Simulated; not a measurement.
**Rb2SnH12N6 — 85Rb NMR of the central transition**

Cell: a Materials Project structure (computed, not necessarily an observed phase), atoms as given.

```yaml
crystal:
  lattice:
    - [6.79300, 0.00000, 0.00000]
    - [-3.39650, 5.88291, 0.00000]
    - [0.00000, 0.00000, 5.71732]
  atoms:
    - { symbol: Rb, position: [0.66667, 0.33333, 0.79495] }
    - { symbol: Rb, position: [0.33333, 0.66667, 0.20505] }
    - { symbol: Sn, position: [0.00000, 0.00000, 0.00000] }
    - { symbol: H, position: [0.26537, 0.41514, 0.78309] }
    - { symbol: H, position: [0.14977, 0.73463, 0.78309] }
    - { symbol: H, position: [0.58486, 0.85023, 0.78309] }
    - { symbol: H, position: [0.73463, 0.58486, 0.21691] }
    - { symbol: H, position: [0.85023, 0.26537, 0.21691] }
    - { symbol: H, position: [0.41514, 0.14977, 0.21691] }
    - { symbol: H, position: [0.05464, 0.25500, 0.61108] }
    - { symbol: H, position: [0.20036, 0.94537, 0.61108] }
    - { symbol: H, position: [0.74500, 0.79964, 0.61108] }
    - { symbol: H, position: [0.94537, 0.74500, 0.38892] }
    - { symbol: H, position: [0.79964, 0.05464, 0.38892] }
    - { symbol: H, position: [0.25500, 0.20036, 0.38892] }
    - { symbol: N, position: [0.09232, 0.30552, 0.78231] }
    - { symbol: N, position: [0.21320, 0.90768, 0.78231] }
    - { symbol: N, position: [0.69448, 0.78680, 0.78231] }
    - { symbol: N, position: [0.90768, 0.69448, 0.21768] }
    - { symbol: N, position: [0.78680, 0.09232, 0.21768] }
    - { symbol: N, position: [0.30552, 0.21320, 0.21768] }
```

Atoms are numbered from 1 in the order listed; like atoms form one site, named after its first atom.

Level of theory: DFT, PBE, plane waves and PAW, scalar-relativistic, 420 eV cutoff, Γ-centred 5×5×5 k-points, Fermi–Dirac smearing 0.02 eV.

85Rb has I = 5/2 and Q = 276.0 mb (Pyykkö 2018); at 28.2 T its Larmor frequency is ν₀ = 116.3 MHz. Only the quadrupole interaction is simulated: positions count from each site's isotropic chemical shift, and shift anisotropy, dipolar and J coupling are left out.

Q: Give C_Q, η, the quadrupolar product P_Q = |C_Q|(1 + η²/3)^½, the second-order isotropic shift and the breadth of the pattern (static powder) for each Rb site.

A: 

```csv
site,first shell,C_Q (MHz),η,P_Q (MHz),δ_QIS (ppm),breadth (kHz)
Rb,6 N at 2.99–3.24 Å,40.0,0.00,40.0,-711,431
```

δ_QIS = −(ν_Q²/30ν₀²)[I(I+1) − 3/4](1 + η²/3) × 10⁶ ppm with ν_Q = 3|C_Q|/[2I(2I−1)]; it falls as 1/B₀² in ppm, and the breadth as 1/B₀ in kHz.

An axis of threefold or higher order runs through Rb, so V_zz lies along it and η is zero.

Without spin–orbit coupling (the program notes it for Rb) the gradients can shift by some per cent, and by up to a factor of two, as the program warns.

Timing: the run behind this (21 atoms in its input) took 26 s on one thread of Intel Xeon Platinum 8259CL (Skylake/Cascade Lake). The command was `dft run input.yaml --threads 1 --pin off --max-ram 2560MiB --backend cpu --events-out ev --progress --plain --runs-dir out`. The host was shared, and the program was a development build.
